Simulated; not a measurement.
CeGe3Ir: single point with PBEsol

Crystal: CeGe3Ir.

```xyz
5
Lattice="-2.2091 2.2091 5.0341 2.2091 -2.2091 5.0341 2.2091 2.2091 -5.0341" Properties=species:S:1:pos:R:3 pbc="T T T"
Ir    0.0000    0.0000    7.6599
Ce    0.0000    0.0000    4.2496
Ge    0.0000    0.0000   10.0573
Ge    0.0000    2.2091    1.5733
Ge    2.2091    0.0000    1.5733
```

The cell is a database's computed one.

```
Program             : unnamed code
Task                : single point
Functional          : PBEsol
Potentials or basis : built-in PAW
Cutoff              : 420 eV (not typed: the program's choice for these potentials)
k mesh              : 9 × 9 × 9
Occupations         : fermi-dirac, width 0.05 eV
Spin                : collinear spin, ferromagnetic start
Starting moments    : [0.6, 1.0, 0.0, 0.0, 0.0] μB
```

The pressure is -3.6 GPa and the band gap on the k mesh is none (metal or under the smearing width). The net moment is 0.65 μB per cell, the absolute moment is 0.72 μB per cell and the site moments are Ir -0.02; Ce +0.64; Ge -0.00 μB.

Stress tensor (GPa, compression positive):
```
-3.58  0.00  0.00
 0.00 -3.58  0.00
 0.00  0.00 -3.80
```

Levels at points of the mesh, in eV from the Fermi level:
Spin up:
| k point | band 34 | band 35 | band 36 | band 37 | band 38 | band 39 |
| --- | --- | --- | --- | --- | --- | --- |
| (0.00, 0.00, 0.00) | -1.53 | -0.48 | -0.48 | 0.12 | 0.21 | 0.21 |
Spin down:
| k point | band 33 | band 34 | band 35 | band 36 | band 37 | band 38 |
| --- | --- | --- | --- | --- | --- | --- |
| (0.00, 0.00, 0.00) | -1.51 | -1.51 | -0.32 | -0.32 | 0.56 | 0.56 |

Wall time 77 s on 2 threads of Arm Neoverse V2 (shared host), peak memory 0.75 GiB.

Caveat: the magnetic or orbital state may not be the lowest; without U or exact exchange the f levels are misplaced, which can close gaps and shift moments and volumes; the PAW data sets come from PBE, with cores solved anew for the run's functional, which leaves a small shift of forces and pressure. The state reached can hang on the start; a lower one may exist.
